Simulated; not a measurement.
Gradients around a point defect in CdS with a Cd vacancy

Defect: a Cd vacancy, cell charge -2, 53 atoms; a supercell of CdS (zinc blende type, F-43m) built from an entry of the Crystallography Open Database (COD), with the ions relaxed around the defect (PBE).

Space group F-43m (No. 216); a = 17.4990 Å.

| site | Wyckoff | site symmetry | x | y | z |
| --- | --- | --- | --- | --- | --- |
| Cd1 | 48h | ..m | 0.1620 | 0.9955 | 0.1620 |
| Cd4 | 16e | .3m | 0.3323 | 0.8323 | 0.1677 |
| Cd8 | 16e | .3m | 0.6663 | 0.6663 | 0.3337 |
| Cd14 | 24f | 2.mm | 0.5000 | 0.6682 | 0.5000 |
| S27 | 16e | .3m | 0.0756 | 0.9244 | 0.0756 |
| S28 | 24g | 2.mm | 0.2500 | 0.9184 | 0.2500 |
| S32 | 48h | ..m | 0.5837 | 0.7509 | 0.4163 |
| S40 | 16e | .3m | 0.4166 | 0.5834 | 0.4166 |
| S53 | 4c | -43m | 0.7500 | 0.2500 | 0.7500 |

One atom of each set is listed; the run and its k-mesh use a cell of 53 atoms with edges of 12.37, 12.37, 12.37 Å.

The vacancy sits at fractional position (0.0000, 0.0000, 0.0000).

Method: Kohn–Sham DFT, PBE, plane waves and PAW, scalar-relativistic, 420 eV cutoff, Γ-centred 2×2×2 k-points, Fermi–Dirac smearing 0.01 eV, cell charge -2.

Conventions: |V_zz| ≥ |V_yy| ≥ |V_xx|, η = (V_xx − V_yy)/V_zz, C_Q = eQV_zz/h.

Moments used: Q(33S) = -69.40 mb. A dash for C_Q marks nuclei without such a moment.

(1) What gradients do the nuclei at and around the defect feel?

## Answers

(1) The run is not spin-polarised.

```
site  atoms alike  distance (Å)  to the next image (Å)  V_zz (10²¹ V/m²)     η  C_Q (MHz)
 S27            4          2.29                  10.59             -5.26  0.00       8.82
 Cd1           12          4.01                   8.37             -6.44  0.04          –
 S32           12          4.83                   8.63             -0.94  0.70       1.57
Cd14            6          5.81                   9.23             -1.20  0.90          –
 S28            6          6.35                   6.35             -0.46  0.82      0.767
 Cd8            4          7.14                   7.14              0.80  0.00          –
 Cd4            4          7.14                   7.14              1.35  0.00          –
 S40            4          7.58                   7.58             -0.14  0.00      0.241
 S53            1          7.58                   7.58              0.00     –          0
```

In the pure host every site is cubic and has no gradient, so all of these come from the defect and its images.

The defect repeats with the cell of 53 atoms, so it feels its images. S28, Cd8, Cd4, S40 and S53 lie about as near to a second image as to the first, so V_zz and η there (zeros too) aren't those beside a lone defect. A uniform background compensates the cell's charge. Without spin–orbit coupling (the program notes it for Cd) the gradients can shift by some per cent, and by up to a factor of two as the program warns. Where η is near 1 the sign of V_zz means little.

Run time: the run behind this (53 atoms in its input) needed 83 s of wall time on 4 threads of Intel Xeon Platinum 8488C (Sapphire Rapids), with a peak memory of 7.2 GiB. Launch command: `dft run input.yaml --threads 4 --pin off --max-ram 8192MiB --backend cpu --events-out ev --progress --plain --runs-dir out`. The machine was shared, and the program was a development build.
